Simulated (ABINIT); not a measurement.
Ir:

```
CELL_PARAMETERS angstrom
0.00000 1.91560 1.91560
1.91560 0.00000 1.91560
1.91560 1.91560 0.00000
ATOMIC_POSITIONS crystal
Ir 0.00000 0.00000 0.00000
```

Base run:

- Program: ABINIT 10.8.3 (patched build)
- Functional: AM05
- Potentials or basis: JTH PAW PBE v2.0
- Cutoff: 463 eV
- k mesh: 12 × 12 × 12
- Occupations: fermi-dirac, width 0.05 eV
- Spin: spin-orbit coupling, no magnetisation

Its results: band gap on the k mesh none (metal or under the smearing width); pressure -1.2 GPa.

The run is repeated on the same cell with these changes: functional from AM05 to rPW86PBE. What comes out?

Band gap on the k mesh none (metal or under the smearing width); pressure 29.9 GPa.

Caveats: the PAW data sets were made with another functional, which shifts forces and pressure a little; the pressure on the cell as given is tens of GPa (some runs).

Not every run made on this cell is shown here.

Wall time of the runs: rPW86PBE band structure with spin-orbit coupling, 75 s on one thread of Arm Neoverse V2; AM05 band structure with spin-orbit coupling, 1.7 min on one thread of Arm Neoverse V1. This isn't a like-for-like benchmark. The hosts were shared, so the times are rough.
